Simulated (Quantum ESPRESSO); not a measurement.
# Sb2Ru (Pnnm) in Quantum ESPRESSO: notebook, part 2 of 2

Quantum ESPRESSO 7.5.

### Step 3. Band structure, LDA

Contents of pw.in:

```
&CONTROL
  calculation = 'scf'
  prefix = 'pwscf'
  outdir = './tmp'
  pseudo_dir = './pseudo'
  tprnfor = .true.
  tstress = .true.
  disk_io = 'low'
/
&SYSTEM
  ibrav = 0
  celldm(1) = 8
  nat = 6
  ntyp = 2
  ecutwfc = 45
  ecutrho = 360
  nbnd = 60
  occupations = 'smearing'
  smearing = 'fd'
  degauss = 0.00367493
/
&ELECTRONS
  conv_thr = 1.2d-09
  electron_maxstep = 120
  mixing_beta = 0.5
/
ATOMIC_SPECIES
Sb   121.7600 sb_lda_v1.4.uspp.F.UPF
Ru   101.0700 ru_lda_v1.2.uspp.F.UPF
CELL_PARAMETERS alat
  1.4058145072622   0.0000000000000   0.0000000000000
  0.0000000000000   1.5765748841987   0.0000000000000
  0.0000000000000   0.0000000000000   0.7509299187732
ATOMIC_POSITIONS crystal
Sb     0.3188000000    0.8590000000    0.5000000000
Sb     0.6812000000    0.1410000000    0.5000000000
Sb     0.8188000000    0.6410000000    0.0000000000
Sb     0.1812000000    0.3590000000    0.0000000000
Ru     0.5000000000    0.5000000000    0.5000000000
Ru     0.0000000000    0.0000000000    0.0000000000
K_POINTS automatic
5 4 8 0 0 0
```

Contents of bands.in:

```
&CONTROL
  calculation = 'bands'
  prefix = 'pwscf'
  outdir = './tmp'
  pseudo_dir = './pseudo'
  disk_io = 'low'
  verbosity = 'high'
/
&SYSTEM
  ibrav = 0
  celldm(1) = 8
  nat = 6
  ntyp = 2
  ecutwfc = 45
  ecutrho = 360
  nbnd = 60
  occupations = 'smearing'
  smearing = 'fd'
  degauss = 0.00367493
/
&ELECTRONS
  conv_thr = 1d-08
  electron_maxstep = 120
  mixing_beta = 0.5
  diago_full_acc = .true.
  startingwfc = 'random'
/
ATOMIC_SPECIES
Sb   121.7600 sb_lda_v1.4.uspp.F.UPF
Ru   101.0700 ru_lda_v1.2.uspp.F.UPF
CELL_PARAMETERS alat
  1.4058145072622   0.0000000000000   0.0000000000000
  0.0000000000000   1.5765748841987   0.0000000000000
  0.0000000000000   0.0000000000000   0.7509299187732
ATOMIC_POSITIONS crystal
Sb     0.3188000000    0.8590000000    0.5000000000
Sb     0.6812000000    0.1410000000    0.5000000000
Sb     0.8188000000    0.6410000000    0.0000000000
Sb     0.1812000000    0.3590000000    0.0000000000
Ru     0.5000000000    0.5000000000    0.5000000000
Ru     0.0000000000    0.0000000000    0.0000000000
K_POINTS crystal
60
 0.0000000000  0.0000000000  0.0000000000 1
 0.0000000000  0.0000000000  0.0833333333 1
 0.0000000000  0.0000000000  0.1666666667 1
 0.0000000000  0.0000000000  0.2500000000 1
 0.0000000000  0.0000000000  0.3333333333 1
 0.0000000000  0.0000000000  0.4166666667 1
 0.0000000000  0.0000000000  0.5000000000 1
 0.1666666667  0.0000000000  0.5000000000 1
 0.3333333333  0.0000000000  0.5000000000 1
 0.5000000000  0.0000000000  0.5000000000 1
 0.5000000000  0.0000000000  0.4285714286 1
 0.5000000000  0.0000000000  0.3571428571 1
 0.5000000000  0.0000000000  0.2857142857 1
 0.5000000000  0.0000000000  0.2142857143 1
 0.5000000000  0.0000000000  0.1428571429 1
 0.5000000000  0.0000000000  0.0714285714 1
 0.5000000000  0.0000000000  0.0000000000 1
 0.3333333333  0.0000000000  0.0000000000 1
 0.1666666667  0.0000000000  0.0000000000 1
 0.0000000000  0.0000000000  0.0000000000 1
 0.0000000000  0.1666666667  0.0000000000 1
 0.0000000000  0.3333333333  0.0000000000 1
 0.0000000000  0.5000000000  0.0000000000 1
 0.0000000000  0.5000000000  0.0714285714 1
 0.0000000000  0.5000000000  0.1428571429 1
 0.0000000000  0.5000000000  0.2142857143 1
 0.0000000000  0.5000000000  0.2857142857 1
 0.0000000000  0.5000000000  0.3571428571 1
 0.0000000000  0.5000000000  0.4285714286 1
 0.0000000000  0.5000000000  0.5000000000 1
 0.1250000000  0.5000000000  0.5000000000 1
 0.2500000000  0.5000000000  0.5000000000 1
 0.3750000000  0.5000000000  0.5000000000 1
 0.5000000000  0.5000000000  0.5000000000 1
 0.5000000000  0.5000000000  0.4375000000 1
 0.5000000000  0.5000000000  0.3750000000 1
 0.5000000000  0.5000000000  0.3125000000 1
 0.5000000000  0.5000000000  0.2500000000 1
 0.5000000000  0.5000000000  0.1875000000 1
 0.5000000000  0.5000000000  0.1250000000 1
 0.5000000000  0.5000000000  0.0625000000 1
 0.5000000000  0.5000000000  0.0000000000 1
 0.3750000000  0.5000000000  0.0000000000 1
 0.2500000000  0.5000000000  0.0000000000 1
 0.1250000000  0.5000000000  0.0000000000 1
 0.0000000000  0.5000000000  0.0000000000 1
 0.5000000000  0.0000000000  0.0000000000 1
 0.5000000000  0.1250000000  0.0000000000 1
 0.5000000000  0.2500000000  0.0000000000 1
 0.5000000000  0.3750000000  0.0000000000 1
 0.5000000000  0.5000000000  0.0000000000 1
 0.0000000000  0.5000000000  0.5000000000 1
 0.0000000000  0.3333333333  0.5000000000 1
 0.0000000000  0.1666666667  0.5000000000 1
 0.0000000000  0.0000000000  0.5000000000 1
 0.5000000000  0.0000000000  0.5000000000 1
 0.5000000000  0.1250000000  0.5000000000 1
 0.5000000000  0.2500000000  0.5000000000 1
 0.5000000000  0.3750000000  0.5000000000 1
 0.5000000000  0.5000000000  0.5000000000 1
```

Potentials or basis: GBRV 1.5 LDA.

On the command line:

```sh
$ OMP_NUM_THREADS=1 mpirun -n 2 pw.x -nk 2 -in pw.in > pw.out
$ OMP_NUM_THREADS=1 mpirun -n 2 pw.x -nk 2 -in bands.in > bands.out
```

pw.out:

```text
This program is part of the open-source Quantum ESPRESSO suite
     for quantum simulation of materials; please cite
         "P. Giannozzi et al., J. Phys.:Condens. Matter 21 395502 (2009);
         "P. Giannozzi et al., J. Phys.:Condens. Matter 29 465901 (2017);
         "P. Giannozzi et al., J. Chem. Phys. 152 154105 (2020);
     in publications or presentations arising from this work. More details at

     Message from routine setup:
     using ibrav=0 with symmetry is DISCOURAGED, use correct ibrav instead

     K-points division:     npool     =       2
     Subspace diagonalization in iterative solution of the eigenvalue problem:
     a serial algorithm will be used

     G-vector sticks info
     --------------------
     sticks:   dense  smooth     PW     G-vecs:    dense   smooth      PW
     Sum        4055    2021    607                98283    34733    5637

     Using Slab Decomposition

     bravais-lattice index     =            0
     lattice parameter (alat)  =       8.0000  a.u.
     unit-cell volume          =     852.1420 (a.u.)^3
     number of atoms/cell      =            6
     number of atomic types    =            2
     number of electrons       =        92.00
     number of Kohn-Sham states=           60
     kinetic-energy cutoff     =      45.0000  Ry
     charge density cutoff     =     360.0000  Ry
     scf convergence threshold =      1.2E-09
     mixing beta               =       0.5000
     number of iterations used =            8  plain     mixing
     Exchange-correlation= SLA  PZ   NOGX NOGC
                           (   1   1   0   0   0   0   0)

     celldm(1)=   8.000000  celldm(2)=   0.000000  celldm(3)=   0.000000
     celldm(4)=   0.000000  celldm(5)=   0.000000  celldm(6)=   0.000000

     crystal axes: (cart. coord. in units of alat)
               a(1) = (   1.405815   0.000000   0.000000 )
               a(2) = (   0.000000   1.576575   0.000000 )
               a(3) = (   0.000000   0.000000   0.750930 )

     reciprocal axes: (cart. coord. in units 2 pi/alat)
[... 50 lines left out ...]
        k(    1) = (   0.0000000   0.0000000   0.0000000), wk =   0.0125000
        k(    2) = (   0.0000000   0.0000000   0.1664603), wk =   0.0250000
        k(    3) = (   0.0000000   0.0000000   0.3329205), wk =   0.0250000
        k(    4) = (   0.0000000   0.0000000   0.4993808), wk =   0.0250000
        k(    5) = (   0.0000000   0.0000000  -0.6658411), wk =   0.0125000
        k(    6) = (   0.0000000   0.1585716   0.0000000), wk =   0.0250000
[... 37 lines left out ...]
        k(   44) = (   0.2845326  -0.3171432   0.4993808), wk =   0.0500000
        k(   45) = (   0.2845326  -0.3171432  -0.6658411), wk =   0.0250000

     Dense  grid:    98283 G-vectors     FFT dimensions: (  72,  80,  40)

     Smooth grid:    34733 G-vectors     FFT dimensions: (  50,  54,  30)

     Check: negative core charge=   -0.000003

     Initial potential from superposition of free atoms

     starting charge      85.9999, renormalised to      92.0000

     negative rho (up, down):  1.387E-01 0.000E+00
     Starting wfcs are   62 randomized atomic wfcs

     Self-consistent Calculation

     iteration #  1     ecut=    45.00 Ry     beta= 0.50
     Davidson diagonalization with overlap
     ethr =  1.00E-02,  avg # of iterations =  6.2

     negative rho (up, down):  1.354E-01 0.000E+00
[... 85 lines left out ...]
     iteration # 11     ecut=    45.00 Ry     beta= 0.50
     Davidson diagonalization with overlap
     ethr =  3.19E-12,  avg # of iterations =  2.0

     negative rho (up, down):  1.322E-01 0.000E+00

     End of self-consistent calculation

          k = 0.0000 0.0000 0.0000 (  4359 PWs)   bands (ev):

   -57.5102 -57.5101 -27.7020 -27.7016 -27.6519 -27.6512 -27.4468 -27.4460
   -14.2707 -14.2643 -14.1833 -14.1816 -14.1560 -14.1410 -14.1104 -14.0979
   -14.0953 -14.0854 -14.0744 -14.0743 -14.0642 -14.0639 -14.0599 -14.0555
   -14.0274 -14.0075 -13.9879 -13.9749   1.9982   4.0538   5.0069   5.3946
     8.7135   9.3627  10.5835  11.1025  11.4820  11.7760  12.0622  12.6000
    12.7713  12.7971  13.3356  13.8146  13.8477  13.8858  16.2367  16.8906
    17.9843  18.4301  19.0667  19.7615  20.0506  21.1187  21.4110  22.3348
    23.1280  23.7663  24.0120  24.3245
[... 476 lines left out ...]
   -57.5035 -57.5035 -27.7561 -27.7561 -27.6913 -27.6913 -27.4369 -27.4369
   -14.1942 -14.1942 -14.1802 -14.1802 -14.1409 -14.1409 -14.1096 -14.1096
   -14.0969 -14.0969 -14.0654 -14.0654 -14.0489 -14.0489 -14.0288 -14.0288
   -14.0094 -14.0094 -13.9844 -13.9844   5.2704   5.2704   6.8211   6.8211
     9.0614   9.0614   9.6718   9.6718  11.3032  11.3032  11.7949  11.7949
    12.8399  12.8399  12.9410  12.9410  14.4044  14.4044  15.1156  15.1156
    16.9521  16.9521  17.5340  17.5340  19.1531  19.1531  19.6460  19.6460
    20.6040  20.6040  21.9647  21.9647

     the Fermi energy is    14.5002 ev

!    total energy              =   -1127.26112126 Ry
     estimated scf accuracy    <          1.4E-10 Ry
     smearing contrib. (-TS)   =      -0.00020212 Ry
     internal energy E=F+TS    =   -1127.26091914 Ry

     The total energy is F=E-TS. E is the sum of the following terms:
     one-electron contribution =    -404.49180206 Ry
     hartree contribution      =     260.33826479 Ry
     xc contribution           =    -225.67148993 Ry
     ewald contribution        =    -757.43589195 Ry

     convergence has been achieved in  11 iterations

     negative rho (up, down):  1.322E-01 0.000E+00

     Forces acting on atoms (cartesian axes, Ry/au):

     atom    1 type  1   force =    -0.00484356   -0.00517173   -0.00000000
     atom    2 type  1   force =     0.00484356    0.00517173    0.00000000
     atom    3 type  1   force =    -0.00484356    0.00517173   -0.00000000
     atom    4 type  1   force =     0.00484356   -0.00517173    0.00000000
     atom    5 type  2   force =     0.00000000    0.00000000   -0.00000000
     atom    6 type  2   force =     0.00000000    0.00000000   -0.00000000

     Total force =     0.014171     Total SCF correction =     0.000020

     Computing stress (Cartesian axis) and pressure

     negative rho (up, down):  1.322E-01 0.000E+00
          total   stress  (Ry/bohr**3)                   (kbar)     P=      -27.79
  -0.00018776   0.00000000   0.00000000          -27.62        0.00        0.00
   0.00000000  -0.00021814   0.00000000            0.00      -32.09        0.00
   0.00000000   0.00000000  -0.00016089            0.00        0.00      -23.67

=------------------------------------------------------------------------------=
   JOB DONE.
=------------------------------------------------------------------------------=
```

Wall time 2.5 min (2 MPI ranks of Intel Xeon 6975P-C (Granite Rapids), shared host); peak memory 0.68 GiB.

Results:

```yaml
Free_energy: -15337.1689 eV
Pressure: -2.8 GPa
Largest_force: 0.182 eV/Å
Band_gap_on_the_k_mesh: 0.15 eV, indirect (least direct gap 0.49 eV)
Band_gap_along_the_path: 0.03 eV, indirect (least direct gap 0.59 eV)
```

Forces on the atoms (eV/Å):
```
Sb  -0.125 -0.133  0.000
Sb   0.125  0.133  0.000
Sb  -0.125  0.133  0.000
Sb   0.125 -0.133  0.000
Ru   0.000  0.000  0.000
Ru   0.000  0.000  0.000
```

Levels at the corners of the path, in eV from the valence-band top:
```
point  band 43  band 44  band 45  band 46  band 47  band 48  band 49  band 50
    Γ    -1.19    -0.71    -0.68    -0.64     1.71     2.37     3.46     3.90
    X    -1.39    -1.39    -0.72    -0.72     0.56     0.56     1.91     1.91
    S    -1.60    -1.60    -0.98    -0.98     0.95     0.95     1.90     1.90
    Y    -0.84    -0.84    -0.73    -0.73     2.79     2.79     3.87     3.87
    Γ    -1.19    -0.71    -0.68    -0.64     1.71     2.37     3.46     3.90
    Z    -0.76    -0.76    -0.56    -0.56     2.32     2.32     2.79     2.79
    U    -1.72    -1.72    -0.22    -0.22     0.50     0.50     0.88     0.88
    R    -1.59    -1.59     0.00     0.00     0.59     0.59     2.34     2.34
    T    -0.88    -0.88    -0.66    -0.66     1.33     1.33     4.22     4.22
    Z    -0.76    -0.76    -0.56    -0.56     2.32     2.32     2.79     2.79
    Y    -0.84    -0.84    -0.73    -0.73     2.79     2.79     3.87     3.87
    T    -0.88    -0.88    -0.66    -0.66     1.33     1.33     4.22     4.22
    U    -1.72    -1.72    -0.22    -0.22     0.50     0.50     0.88     0.88
    X    -1.39    -1.39    -0.72    -0.72     0.56     0.56     1.91     1.91
    S    -1.60    -1.60    -0.98    -0.98     0.95     0.95     1.90     1.90
    R    -1.59    -1.59     0.00     0.00     0.59     0.59     2.34     2.34
```

Caveat: spin-orbit coupling is left out, which moves the levels of the heavy elements; the mesh misses the band edges, which the band path finds closer together.

### Step 4. For comparison

An earlier run on the cell as given: functional PBEsol; potentials or basis GBRV 1.5 PBEsol; cutoff 612 eV; density cutoff 4898 eV; k mesh 5 × 4 × 8; occupations fermi-dirac, width 0.05 eV; no spin polarisation.

* Pressure: -0.3 GPa
* Largest force: 0.168 eV/Å
* Band gap on the k mesh: 0.14 eV, indirect (least direct gap 0.49 eV)

### Step 5. The runs side by side

```tsv
task	level	potentials or basis	form of the LDA correlation	gap on the mesh (eV)	pressure (GPa)	largest force (eV/Å)
band structure	PBEsol	GBRV 1.5 PBEsol	-	0.14	-0.3	0.17
band structure	LDA	GBRV 1.5 LDA	PZ81	0.15	-2.8	0.18
single point	PBEsol	GBRV 1.5 PBEsol	-	0.14	-0.3	0.17
```

Alike in all rows: no spin polarisation; cell as given; k mesh 5 × 4 × 8; cutoff (eV) 612; smearing fermi-dirac 0.05 eV.

Caveats: spin-orbit coupling is left out, which moves the levels of the heavy elements; the mesh misses the band edges, which the band path finds closer together (some runs); an odd mesh through Γ misses points on the zone boundary, where band edges often lie (some runs).

Absolute energies hang on the potentials; compare differences alone.

### Step 6. Against experiment

Step 2. Measured gap of Sb2Ru: 0.29 eV (from transport; “Huge Thermoelectric Power Factor: FeSb2 versus FeAs2 and RuSb2”, 2009, arxiv:0910.0784). This calculation gives 0.02 eV (-0.27 eV). Spin-orbit coupling on Ru, Sb is left out. The value is that of PBEsol, without temperature or zero-point motion. Semilocal functionals fall short of measured gaps as a rule.

Step 3. A measured gap of Sb2Ru is 0.29 eV (from transport; “Huge Thermoelectric Power Factor: FeSb2 versus FeAs2 and RuSb2”, 2009, arxiv:0910.0784); the calculated 0.03 eV misses it by -0.26 eV. Spin-orbit coupling on Ru, Sb is left out. The value is that of LDA, without temperature or zero-point motion. Semilocal functionals fall short of measured gaps as a rule.
